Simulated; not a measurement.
**C (Diamond): lattice vibrations and screening**

The task, for C (Diamond): relax the cell, relax to small forces and stress and get the zone-centre modes.

Program: an electronic-structure code. Level of theory: DFT PBE, scalar-relativistic, plane waves, PAW. These are calculated values, not measurements.

**Experimental background.**

From “Orientation Dependence of Cathodoluminescence and Photoluminescence Spectroscopy of Defects in Chemical-Vapor-Deposited Diamond Microcrystal”, 2020, pmc:7730111, for a bulk crystal of C at 300 K: Raman line 1330.6 cm⁻¹.

“Characterization of the Materials Synthesized by High Pressure-High Temperature Treatment of a Polymer Derived t-BC2N Ceramic”, 2011, pmc:5448883 quotes, for a powder of C: lattice constant a 3.567 Å.

The runs below are set against these values where they give the same quantity.

## (1) Starting point

Symmetry: Fd-3m, No. 227, cubic system. The conventional cell has a = 3.567 Å, b = 3.567 Å, c = 3.567 Å, α = 90.00°, β = 90.00°, γ = 90.00°. Around C (site symmetry -43m) lie 4 C at 1.54 Å.

As a file:

```
CELL_PARAMETERS angstrom
0.00000 1.78337 1.78337
1.78337 0.00000 1.78337
1.78337 1.78337 0.00000
ATOMIC_POSITIONS crystal
C 0.00000 0.00000 0.00000
C 0.25000 0.25000 0.25000
```

The structure comes from the Crystallography Open Database.

## (2) Quick check of gap, pressure and forces

input.yaml

```yaml
crystal:
  lattice:
    - [0.0, 1.78337, 1.78337]
    - [1.78337, 0.0, 1.78337]
    - [1.78337, 1.78337, 0.0]
  atoms:
    - { symbol: C, position: [0.0, 0.0, 0.0] }
    - { symbol: C, position: [0.25, 0.25, 0.25] }
basis:
  ecutwfc: 420
kpoints:
  mp_grid: { grid: [8, 8, 8] }
hamiltonian:
  xc: pbe
scf:
  occupations: { method: gaussian, width: 0.1 }
output:
  forces: true
  stress: true
  eigenvalues: true
```

The run is started by

```bash
> dft run input.yaml --threads 1 --pin off --max-ram 2560MiB --backend cpu --events-out ev --progress --plain --runs-dir out
```

Standard output:

```text
Warning: RAYON_NUM_THREADS=1 ignored (pool sized by the plan → 1); use --threads N
Engine: dft, aarch64-unknown-linux-gnu
Pseudopotentials: kind: paw
Pseudopotential: C, paw, valence charge 4, recommended cutoff 420 eV (normal), C.paw
Functional definition: PBE
  parameter kappa = 0.804
  parameter beta = 0.06672455060314922
  exchange = pbe_x(kappa = kappa, mu = beta*pi^2/3)
  correlation = pbe_c(beta = beta)
Crystal: 2 atoms, lattice volume = 11.344 Å³
Basis set: ecut = 420 eV, 229 PW (Γ), exchange–correlation on 36×36×36 points (8 copies of the dense FFT grid, shifted against one another)
Bands: 8, of which v1, the nominal top of the filled ones, is band 4 counted from 1 (3 counted from 0)
Symmetry: 48 space group operations
Space group: Fd-3m (ITA 227), of the structure as read, at distance tolerance 2.2e-5 Å
k-points: 29 of 512
Non-local potential: C, projectors of the file, l = 0: 2, l = 1: 2, l = 2: 1
PAW form: soft (Blöchl's): semilocal exchange-correlation on the pseudo side does not see the compensation charge
PAW one-centre angular grid: C, 110 points (default); XC on 64 Gauss nodes
Initial density: superposition of atomic densities (neutral atoms: chi_scale 0, normalization atom), corrected by the library's trained network
Initial wavefunctions: pseudopotential atomic-orbital guess
Functional: x = pbe(κ = 0.804, μ = 0.2195149727645171), c = pbe(β = 0.06672455060314922)
SCF iter   1: F=—  HF=-501.614467 eV  |F-HF|=—  |Δ(HF+E_count)|=         —  Δρ=1.76e-3  dr2=9.38e-5  ethr=1.77e-3  ⟨swp⟩=4.6  Hψ=1498  notcnv=0
preconditioner: auto → none  [insulator: Δε(μ)=4.149 eV  Ē_g=19.633 eV  σ=0.100 eV  W_gap=1.00  n_scr=0 (ndim 8)  ℏωp=31.2 eV  f_vac=0.000  D(μ)=0.00/eV (n_scr^D=0)  ε∞_Penn≈3.5]
SCF iter   2: F=—  HF=-501.614569 eV  |F-HF|=—  |Δ(HF+E_count)|=   1.02e-4  Δρ=9.10e-4  dr2=2.64e-5  ethr=1.17e-6  ⟨swp⟩=2.0  Hψ=566  notcnv=0
SCF iter   3: F=—  HF=-501.614620 eV  |F-HF|=—  |Δ(HF+E_count)|=   5.14e-5  Δρ=1.47e-4  dr2=1.61e-6  ethr=3.30e-7  ⟨swp⟩=2.1  Hψ=343  notcnv=0
SCF iter   4: F=—  HF=-501.614620 eV  |F-HF|=—  |Δ(HF+E_count)|=   5.30e-7  Δρ=6.67e-5  dr2=2.97e-7  ethr=2.01e-8  ⟨swp⟩=1.3  Hψ=251  notcnv=0
iter 5 did not close the SCF: its close was put off for the readings that it lacked (scf_convergence_deferred on its scf_iter line)
SCF iter   5: F=-501.614620 eV  HF=-501.614620 eV  |F-HF|=3.68e-10  |Δ(HF+E_count)|=   5.35e-8  Δρ=5.63e-6  dr2=1.60e-9  ethr=3.72e-9  ⟨swp⟩=2.3  Hψ=343  notcnv=0
SCF iter   6: F=-501.614620 eV  HF=-501.614620 eV  |F-HF|=5.40e-12  |Δ(HF+E_count)|=  1.33e-10  Δρ=6.42e-7  dr2=1.60e-11  ethr=2.00e-11  ⟨swp⟩=1.2  Hψ=742  notcnv=0
SCF 1 converged in 6 iterations: F = -501.614620 eV  dr2 = 1.60e-11
SCF converged after 6 iterations
Free energy (F): -501.614620 eV
Harris-Foulkes:  -501.614620 eV  (|F-HF|=5.40e-12)
Internal energy: -501.614620 eV  (E = F + TS)
E sigma→0 (E₀):  -501.614620 eV
Fermi energy:    15.386009 eV
--- Per-component energies (eV) ---
  E_band       = 34.709811
  E_kinetic    = 184.543381
  E_local      = -122.406240  (includes V_loc(G=0)·N_el)
  E_nonlocal   = 53.314159
  E_hartree    = 26.771087
  E_xc         = -97.431308
  E_vxc        = -120.956983  (∫ρ·V_xc dr)
  E_paw        = -198.444354  (= ΣΔE_a)
  E_vpaw       = -13.326674  (= ΣTr[D̂ρ^β])
  E_aug_tail   = 0.000018  (compensation charges beyond the density's cutoff)
  E_ewald      = -347.961363
  E_smearing   = -0.000000  (= −TS)
  E_closure    = -0.000000  (closes the sum)
  Σ components = -501.614620   (vs F -501.614620, Δ=0.00e0)
--- Forces (eV/Å), atoms counted from 1 ---
  atom   1  C      0.00000000    -0.00000000    -0.00000000
  atom   2  C     -0.00000000     0.00000000    -0.00000000
  max |Σ_I F_I| component: 1.02e-16 eV/Å
--- Stress (GPa, compression-positive) ---
        1.788558       0.000000      -0.000000
        0.000000       1.788558       0.000000
       -0.000000       0.000000       1.788558
  P = ⅓ Tr σ = 1.7886 GPa (17.886 kbar)
--- Band table (eV; the first three rows and the last of 29) ---
  k-point 0: bands = ["-8.1623", "13.3168", "13.3168", "13.3168", "18.9107", "18.9107", "18.9107", "26.5949"]
  k-point 1: bands = ["-7.7304", "10.9000", "12.6635", "12.6635", "19.7686", "19.7686", "20.1938", "26.9667"]
  k-point 2: bands = ["-6.4476", "6.7233", "11.5668", "11.5668", "21.1105", "21.1105", "21.4552", "27.9172"]
  k-point 28: bands = ["1.3398", "1.3398", "4.9894", "4.9894", "23.9398", "23.9398", "25.6204", "25.6204"]
```

It took 0.45 s on 1 thread of Arm Neoverse V1, shared host; peak memory 0.23 GiB.

Read-out: pressure 1.8 GPa, largest force 0.00 eV/Å, gap on this mesh 4.14 eV. The gap decides the next run's mesh: 12×12×12 points and a smearing of 0.02 eV.

## (3) Full relaxation

Changes to input.yaml since step 2:

```diff
@@ -11,3 +11,3 @@
 kpoints:
-  mp_grid: { grid: [8, 8, 8] }
+  mp_grid: { grid: [12, 12, 12] }
 hamiltonian:
@@ -15,3 +15,3 @@
 scf:
-  occupations: { method: gaussian, width: 0.1 }
+  occupations: { method: gaussian, width: 0.02 }
 output:
@@ -20 +20,10 @@
   eigenvalues: true
+  write_density: true
+  write_potential: true
+  elf: true
+  volumetric_format: npy
+relax:
+  adjacent_minimum: "off"
+  f_tol: 0.005
+  max_steps: 80
+  cell: { stress_tol: 0.05 }
```

The run is started by

```bash
> dft run input.yaml --threads 1 --pin off --max-ram 2560MiB --backend cpu --events-out ev --progress --plain --runs-dir out
```

Standard output:

```text
Warning: RAYON_NUM_THREADS=1 ignored (pool sized by the plan → 1); use --threads N
Engine: dft, aarch64-unknown-linux-gnu
Pseudopotentials: kind: paw
Pseudopotential: C, paw, valence charge 4, recommended cutoff 420 eV (normal), C.paw
Functional definition: PBE
  parameter kappa = 0.804
  parameter beta = 0.06672455060314922
  exchange = pbe_x(kappa = kappa, mu = beta*pi^2/3)
  correlation = pbe_c(beta = beta)
Crystal: 2 atoms, lattice volume = 11.344 Å³
Basis set: ecut = 420 eV, 229 PW (Γ), exchange–correlation on 36×36×36 points (8 copies of the dense FFT grid, shifted against one another)
Bands: 8, of which v1, the nominal top of the filled ones, is band 4 counted from 1 (3 counted from 0)
Symmetry: 48 space group operations
Space group: Fd-3m (ITA 227), of the structure as read, at distance tolerance 2.2e-5 Å
k-points: 72 of 1728
Non-local potential: C, projectors of the file, l = 0: 2, l = 1: 2, l = 2: 1
PAW form: soft (Blöchl's): semilocal exchange-correlation on the pseudo side does not see the compensation charge
PAW one-centre angular grid: C, 110 points (default); XC on 64 Gauss nodes
Initial density: superposition of atomic densities (neutral atoms: chi_scale 0, normalization atom), corrected by the library's trained network
Initial wavefunctions: pseudopotential atomic-orbital guess
Functional: x = pbe(κ = 0.804, μ = 0.2195149727645171), c = pbe(β = 0.06672455060314922)
SCF iter   1: F=—  HF=-501.615463 eV  |F-HF|=—  |Δ(HF+E_count)|=         —  Δρ=1.75e-3  dr2=8.93e-5  ethr=1.77e-3  ⟨swp⟩=5.4  Hψ=3860  notcnv=0
preconditioner: auto → none  [insulator: Δε(μ)=4.168 eV  Ē_g=19.631 eV  σ=0.020 eV  W_gap=1.00  n_scr=0 (ndim 8)  ℏωp=31.2 eV  f_vac=0.000  D(μ)=0.00/eV (n_scr^D=0)  ε∞_Penn≈3.5]
SCF iter   2: F=—  HF=-501.615532 eV  |F-HF|=—  |Δ(HF+E_count)|=   6.85e-5  Δρ=9.06e-4  dr2=2.57e-5  ethr=1.12e-6  ⟨swp⟩=2.0  Hψ=1438  notcnv=0
SCF iter   3: F=—  HF=-501.615584 eV  |F-HF|=—  |Δ(HF+E_count)|=   5.22e-5  Δρ=1.51e-4  dr2=1.71e-6  ethr=3.21e-7  ⟨swp⟩=2.1  Hψ=852  notcnv=0
SCF iter   4: F=—  HF=-501.615583 eV  |F-HF|=—  |Δ(HF+E_count)|=   5.51e-7  Δρ=6.80e-5  dr2=3.20e-7  ethr=2.14e-8  ⟨swp⟩=1.2  Hψ=616  notcnv=0
iter 5 did not close the SCF: its close was put off for the readings that it lacked (scf_convergence_deferred on its scf_iter line)
SCF iter   5: F=-501.615583 eV  HF=-501.615583 eV  |F-HF|=5.28e-10  |Δ(HF+E_count)|=   7.06e-8  Δρ=6.25e-6  dr2=2.02e-9  ethr=4.00e-9  ⟨swp⟩=2.4  Hψ=856  notcnv=0
SCF iter   6: F=-501.615583 eV  HF=-501.615583 eV  |F-HF|=6.88e-12  |Δ(HF+E_count)|=  3.15e-10  Δρ=7.03e-7  dr2=1.92e-11  ethr=2.53e-11  ⟨swp⟩=4.0  Hψ=2512  notcnv=0
SCF 1 converged in 6 iterations: F = -501.615583 eV  dr2 = 1.92e-11
relax step   1: F+E_penalty+E_count = -501.61558342 eV  Δ(F+E_penalty+E_count) = +0.000e0 eV  max|allowed force component| = 2.776e-17 eV/Å  Δτ_max = 0.0000 Å  P = +1.782 GPa  Ω = 11.344 Å³  (6 SCF iters, accepted)
Crystal: 2 atoms, lattice volume = 11.371 Å³
Initial density: handed on by an earlier stage of this run
Initial wavefunctions: those handed on with the density
iter 1 solved again at ethr=4.90e-7 eV; its pass at ethr=3.10e-3 eV (dr2=3.92e-5 eV) is discarded
SCF iter   1: F=—  HF=-501.615630 eV  |F-HF|=—  |Δ(HF+E_count)|=         —  Δρ=6.23e-4  dr2=3.78e-5  ethr=4.90e-7  ⟨swp⟩=1.0  Hψ=4182  notcnv=0
preconditioner: auto → none  [insulator: Δε(μ)=4.152 eV  Ē_g=19.594 eV  σ=0.020 eV  W_gap=1.00  n_scr=0 (ndim 8)  ℏωp=31.1 eV  f_vac=0.000  D(μ)=0.00/eV (n_scr^D=0)  ε∞_Penn≈3.5]
SCF iter   2: F=—  HF=-501.615620 eV  |F-HF|=—  |Δ(HF+E_count)|=   9.97e-6  Δρ=2.52e-4  dr2=6.45e-6  ethr=4.73e-7  ⟨swp⟩=1.0  Hψ=578  notcnv=0
iter 3 did not close the SCF: its close was put off for the readings that it lacked (scf_convergence_deferred on its scf_iter line)
SCF iter   3: F=-501.615618 eV  HF=-501.615618 eV  |F-HF|=2.73e-8  |Δ(HF+E_count)|=   1.70e-6  Δρ=2.18e-5  dr2=3.70e-8  ethr=8.06e-8  ⟨swp⟩=2.0  Hψ=864  notcnv=0
iter 4 did not close the SCF: its close was put off for the readings that it lacked (scf_convergence_deferred on its scf_iter line)
SCF iter   4: F=-501.615618 eV  HF=-501.615618 eV  |F-HF|=1.53e-9  |Δ(HF+E_count)|=   3.18e-8  Δρ=5.94e-6  dr2=3.43e-9  ethr=4.62e-10  ⟨swp⟩=2.1  Hψ=860  notcnv=0
iter 5 did not close the SCF: its close was put off for the readings that it lacked (scf_convergence_deferred on its scf_iter line)
SCF iter   5: F=-501.615618 eV  HF=-501.615618 eV  |F-HF|=2.06e-11  |Δ(HF+E_count)|=   1.13e-9  Δρ=6.92e-7  dr2=4.48e-11  ethr=4.29e-11  ⟨swp⟩=2.0  Hψ=863  notcnv=0
SCF iter   6: F=-501.615618 eV  HF=-501.615618 eV  |F-HF|=1.71e-13  |Δ(HF+E_count)|=  1.57e-11  Δρ=5.36e-8  dr2=2.65e-13  ethr=1.00e-12  ⟨swp⟩=3.1  Hψ=2301  notcnv=0
SCF 2 converged in 6 iterations: F = -501.615618 eV  dr2 = 2.65e-13
relax step   2: F+E_penalty+E_count = -501.61561825 eV  Δ(F+E_penalty+E_count) = -3.483e-5 eV  max|allowed force component| = 1.665e-16 eV/Å  Δτ_max = 0.0000 Å  P = +0.687 GPa  Ω = 11.371 Å³  energy of the carried Pulay correction = -1.788e-4 eV  (6 SCF iters, dr2 threshold 2.00e-7 eV, accepted)
Crystal: 2 atoms, lattice volume = 11.389 Å³
iter 1 solved again at ethr=1.93e-7 eV; its pass at ethr=3.10e-3 eV (dr2=1.54e-5 eV) is discarded
SCF iter   1: F=—  HF=-501.615548 eV  |F-HF|=—  |Δ(HF+E_count)|=         —  Δρ=3.91e-4  dr2=1.49e-5  ethr=1.93e-7  ⟨swp⟩=1.0  Hψ=4179  notcnv=0
preconditioner: auto → none  [insulator: Δε(μ)=4.149 eV  Ē_g=19.572 eV  σ=0.020 eV  W_gap=1.00  n_scr=0 (ndim 8)  ℏωp=31.1 eV  f_vac=0.000  D(μ)=0.00/eV (n_scr^D=0)  ε∞_Penn≈3.5]
SCF iter   2: F=—  HF=-501.615544 eV  |F-HF|=—  |Δ(HF+E_count)|=   3.74e-6  Δρ=1.58e-4  dr2=2.54e-6  ethr=1.86e-7  ⟨swp⟩=1.0  Hψ=578  notcnv=0
iter 3 did not close the SCF: its close was put off for the readings that it lacked (scf_convergence_deferred on its scf_iter line)
SCF iter   3: F=-501.615544 eV  HF=-501.615544 eV  |F-HF|=1.07e-8  |Δ(HF+E_count)|=   6.72e-7  Δρ=1.36e-5  dr2=1.44e-8  ethr=3.17e-8  ⟨swp⟩=2.0  Hψ=864  notcnv=0
iter 4 did not close the SCF: its close was put off for the readings that it lacked (scf_convergence_deferred on its scf_iter line)
SCF iter   4: F=-501.615544 eV  HF=-501.615544 eV  |F-HF|=5.92e-10  |Δ(HF+E_count)|=   1.25e-8  Δρ=3.69e-6  dr2=1.33e-9  ethr=1.80e-10  ⟨swp⟩=2.1  Hψ=860  notcnv=0
iter 5 did not close the SCF: its close was put off for the readings that it lacked (scf_convergence_deferred on its scf_iter line)
SCF iter   5: F=-501.615544 eV  HF=-501.615544 eV  |F-HF|=7.96e-12  |Δ(HF+E_count)|=  4.38e-10  Δρ=4.29e-7  dr2=1.72e-11  ethr=1.66e-11  ⟨swp⟩=2.0  Hψ=863  notcnv=0
SCF iter   6: F=-501.615544 eV  HF=-501.615544 eV  |F-HF|=0.00e0  |Δ(HF+E_count)|=  6.59e-12  Δρ=3.31e-8  dr2=1.01e-13  ethr=1.00e-12  ⟨swp⟩=4.0  Hψ=2278  notcnv=0
SCF 3 converged in 6 iterations: F = -501.615544 eV  dr2 = 1.01e-13
relax step   3: F+E_penalty+E_count = -501.61554351 eV  Δ(F+E_penalty+E_count) = +7.474e-5 eV  max|allowed force component| = 1.850e-16 eV/Å  Δτ_max = 0.0000 Å  P = +0.003 GPa  Ω = 11.389 Å³  energy of the carried Pulay correction = -2.911e-4 eV  (6 SCF iters, dr2 threshold 2.00e-7 eV, accepted)
Initial wavefunctions: pseudopotential atomic-orbital guess (no wavefunctions were taken with the density)
iter 1 solved again at ethr=2.40e-8 eV; its pass at ethr=3.10e-3 eV (dr2=1.92e-6 eV) is discarded
SCF iter   1: F=—  HF=-501.615749 eV  |F-HF|=—  |Δ(HF+E_count)|=         —  Δρ=2.52e-5  dr2=1.04e-8  ethr=2.40e-8  ⟨swp⟩=3.4  Hψ=5644  notcnv=0
preconditioner: auto → none  [insulator: Δε(μ)=4.151 eV  Ē_g=19.571 eV  σ=0.020 eV  W_gap=1.00  n_scr=0 (ndim 8)  ℏωp=31.1 eV  f_vac=0.000  D(μ)=0.00/eV (n_scr^D=0)  ε∞_Penn≈3.5]
SCF iter   2: F=—  HF=-501.615749 eV  |F-HF|=—  |Δ(HF+E_count)|=   4.10e-7  Δρ=1.26e-5  dr2=2.36e-9  ethr=1.30e-10  ⟨swp⟩=2.1  Hψ=812  notcnv=0
iter 3 did not close the SCF: its close was put off for the readings that it lacked (scf_convergence_deferred on its scf_iter line)
SCF iter   3: F=-501.615749 eV  HF=-501.615749 eV  |F-HF|=1.81e-11  |Δ(HF+E_count)|=   5.33e-9  Δρ=6.49e-7  dr2=7.72e-12  ethr=2.95e-11  ⟨swp⟩=2.4  Hψ=841  notcnv=0
iter 4 did not close the SCF: its close was put off for the readings that it lacked (scf_convergence_deferred on its scf_iter line)
SCF iter   4: F=-501.615749 eV  HF=-501.615749 eV  |F-HF|=2.27e-13  |Δ(HF+E_count)|=  1.90e-11  Δρ=2.92e-8  dr2=2.17e-14  ethr=1.00e-12  ⟨swp⟩=1.0  Hψ=576  notcnv=0
iter 5 did not close the SCF: its close was put off for the readings that it lacked (scf_convergence_deferred on its scf_iter line)
SCF iter   5: F=-501.615749 eV  HF=-501.615749 eV  |F-HF|=1.14e-13  |Δ(HF+E_count)|=  1.14e-13  Δρ=4.59e-9  dr2=1.65e-15  ethr=1.00e-12  ⟨swp⟩=1.0  Hψ=576  notcnv=0
iter 6 did not close the SCF: its close was put off for the readings that it lacked (scf_convergence_deferred on its scf_iter line)
SCF iter   6: F=-501.615749 eV  HF=-501.615749 eV  |F-HF|=5.68e-14  |Δ(HF+E_count)|=  2.84e-13  Δρ=6.90e-10  dr2=2.86e-17  ethr=1.00e-12  ⟨swp⟩=1.0  Hψ=576  notcnv=0
SCF iter   7: F=-501.615749 eV  HF=-501.615749 eV  |F-HF|=1.71e-13  |Δ(HF+E_count)|=  2.27e-13  Δρ=2.21e-10  dr2=5.09e-18  ethr=1.00e-12  ⟨swp⟩=2.0  Hψ=1607  notcnv=0
SCF 4 converged in 7 iterations: F = -501.615749 eV  dr2 = 5.09e-18
relax step   4: F+E_penalty+E_count = -501.61574928 eV  Δ(F+E_penalty+E_count) = -2.058e-4 eV  max|allowed force component| = 2.591e-16 eV/Å  Δτ_max = 0.0000 Å  P = +0.044 GPa  Ω = 11.389 Å³  stress off target by 4.36e-2 GPa  SCF on the basis re-selected at this cell (its energy is not comparable with the rows above)  (7 SCF iters)
basis re-selected at this cell: Δ(F+E_penalty+E_count) = -2.058e-4 eV, ΔP = +0.040 GPa vs the last step (what re-selecting the basis moved, of the pressure what is left beyond the Pulay correction that the steps carried, after the strain that the cell walked since its last selection, with what the two solves' SCF thresholds leave and, on support functions, any second-order correction that the steps lacked; it is no measure of the basis error at this ecutwfc). This SCF's stress stands 4.36e-2 GPa from its target on what of the cell is left free (relax.cell.stress_tol is 5.00e-2 GPa) and its largest allowed force component is 2.59e-16 eV/Å (relax.f_tol is 5.00e-3 eV/Å): within both
SCF converged after 7 iterations
Free energy (F): -501.615749 eV
Harris-Foulkes:  -501.615749 eV  (|F-HF|=1.71e-13)
Internal energy: -501.615749 eV  (E = F + TS)
E sigma→0 (E₀):  -501.615749 eV
Fermi energy:    15.320406 eV
--- Per-component energies (eV) ---
  E_band       = 34.328703
  E_kinetic    = 184.261880
  E_local      = -122.690348  (includes V_loc(G=0)·N_el)
  E_nonlocal   = 53.268466
  E_hartree    = 26.824148
  E_xc         = -97.360201
  E_vxc        = -120.863537  (∫ρ·V_xc dr)
  E_paw        = -198.419546  (= ΣΔE_a)
  E_vpaw       = -13.296071  (= ΣTr[D̂ρ^β])
  E_aug_tail   = 0.000018  (compensation charges beyond the density's cutoff)
  E_ewald      = -347.500165
  E_smearing   = -0.000000  (= −TS)
  E_closure    = -0.000000  (closes the sum)
  Σ components = -501.615749   (vs F -501.615749, Δ=0.00e0)
--- Forces (eV/Å), atoms counted from 1 ---
  atom   1  C     -0.00000000    -0.00000000    -0.00000000
  atom   2  C      0.00000000     0.00000000     0.00000000
  max |Σ_I F_I| component: 1.48e-16 eV/Å
--- Stress (GPa, compression-positive) ---
        0.043614       0.000000       0.000000
        0.000000       0.043614      -0.000000
        0.000000      -0.000000       0.043614
  P = ⅓ Tr σ = 0.0436 GPa (0.436 kbar)
--- Band table (eV; the first three rows and the last of 72) ---
  k-point 0: bands = ["-8.1808", "13.2450", "13.2450", "13.2450", "18.8278", "18.8278", "18.8278", "26.4323"]
  k-point 1: bands = ["-7.9891", "12.0210", "12.9226", "12.9226", "19.2486", "19.2486", "19.5376", "26.6019"]
  k-point 2: bands = ["-7.4164", "9.4975", "12.2230", "12.2230", "20.1632", "20.1632", "20.6115", "27.0915"]
  k-point 71: bands = ["1.2896", "1.2896", "4.9519", "4.9519", "23.8500", "23.8500", "25.4972", "25.4972"]
--- Relaxed structure (3 steps of the walk, 3 accepted, 1 SCFs on fresh bases) ---
  F+E_penalty+E_count = -501.61574928 eV   max|allowed force component| = 2.591e-16 eV/Å   (the final SCF, on the basis selected at the relaxed cell)
  cell:  # Å, volume = 11.3889 Å³
    - [2.5476860164477946e-34, 1.7857368674639615, 1.7857368674639615]
    - [1.7857368674639615, 2.706916392475782e-34, 1.7857368674639615]
    - [1.7857368674639615, 1.7857368674639615, 2.4521477908310027e-34]
  atoms:
    - { symbol: C, position: [1.1249359501412321e-36, -5.6246797507061644e-36, 2.2498719002824662e-36] }
    - { symbol: C, position: [0.24999999999999997, 0.24999999999999997, 0.24999999999999997] }
```

It took 3.3 s on 1 thread of Arm Neoverse V1, shared host; peak memory 0.26 GiB.

Relaxation path:

```
step  energy from step 1 (eV/cell)  largest force component (eV/Å)  pressure (GPa)  volume (Å³)
   1                        0.0000                          0.0000            1.78        11.34
   2                        0.0000                          0.0000            0.69        11.37
   3                        0.0000                          0.0000            0.00        11.39
   4                       -0.0002                          0.0000            0.04        11.39
```

Step 1 is the start. Step 4 repeats the geometry before it on a plane-wave basis chosen anew for that cell, so its energy need not be comparable with the rows above.

Lengths and angles in the start's conventional setting:

|  | before | after | change |
| --- | --- | --- | --- |
| a (Å) | 3.567 | 3.571 | +0.1 % |
| b (Å) | 3.567 | 3.571 | +0.1 % |
| c (Å) | 3.567 | 3.571 | +0.1 % |
| volume (Å³/atom) | 5.67 | 5.69 | +0.4 % |
| shortest distance (Å) | 1.544 | 1.546 | +0.1 % |
| space group (0.01 Å) | Fd-3m | Fd-3m | same |

Forces and stress were held to the start's 48 operations: a distortion of lower symmetry was not tested.

The maps below are laid out on this run's own conventional cell (a, b, c = 3.571, 3.571, 3.571 Å).

Density in a lattice plane of the grid's cell (edges 3.57 and 3.57 Å, at 0.000 of the third edge), which holds C.

Values in e/Å³, 12 rows by 12 columns:
```
1.72 1.58 1.07 0.56 0.27 0.16 0.12 0.16 0.27 0.56 1.07 1.58
1.18 1.07 0.81 0.55 0.36 0.27 0.24 0.27 0.36 0.55 0.81 1.07
0.56 0.56 0.55 0.54 0.55 0.56 0.56 0.56 0.55 0.54 0.55 0.56
0.24 0.27 0.36 0.55 0.81 1.07 1.18 1.07 0.81 0.55 0.36 0.27
0.12 0.16 0.27 0.56 1.07 1.58 1.73 1.58 1.07 0.56 0.27 0.16
0.09 0.12 0.24 0.56 1.18 1.72 1.76 1.73 1.18 0.56 0.24 0.12
0.12 0.16 0.27 0.56 1.07 1.58 1.72 1.58 1.07 0.56 0.27 0.16
0.24 0.27 0.36 0.55 0.81 1.07 1.18 1.07 0.81 0.55 0.36 0.27
0.56 0.56 0.55 0.54 0.55 0.56 0.56 0.56 0.55 0.54 0.55 0.56
1.18 1.07 0.81 0.55 0.36 0.27 0.24 0.27 0.36 0.55 0.81 1.07
1.73 1.58 1.07 0.56 0.27 0.16 0.12 0.16 0.27 0.56 1.07 1.58
1.76 1.73 1.18 0.56 0.24 0.12 0.09 0.12 0.24 0.56 1.18 1.72
```
Columns run along the first of these edges and rows up along the second, over one cell in 12 and 12 even steps from the bottom left corner. Atoms in the plane (fractional): C at (0.00, 0.00), C at (0.50, 0.50).

ELF in the same plane.

Ten even steps from '0' (0.01) to '9' (0.75):
```
025798642100000124689742
467998742110001124789976
789998753221112235789998
888987655443334455678988
666776667766666776667766
334455678988888987655443
112235789998789998753221
001124789976467998742110
000124689742025798642100
000014678630003688641000
000124689742025798642100
001124789976467998742110
112235789998789998753221
334455678988888987655443
666776667766666776667766
888987655443334455678988
789998753221112235789998
467998742110001124789976
025798642100000124689742
003688641000000014678630
```
Columns run along the first of these edges and rows up along the second, over one cell in 24 and 20 even steps from the bottom left corner. Atoms in the plane (fractional): C at (0.00, 0.00), C at (0.50, 0.50).

Both are smooth fields of the valence electrons: close to the nuclei they are not physical.

Outside the cores ELF peaks at 0.94 on the C–C line, 0.7 Å from C.

(Continued in part 2 of 2.)
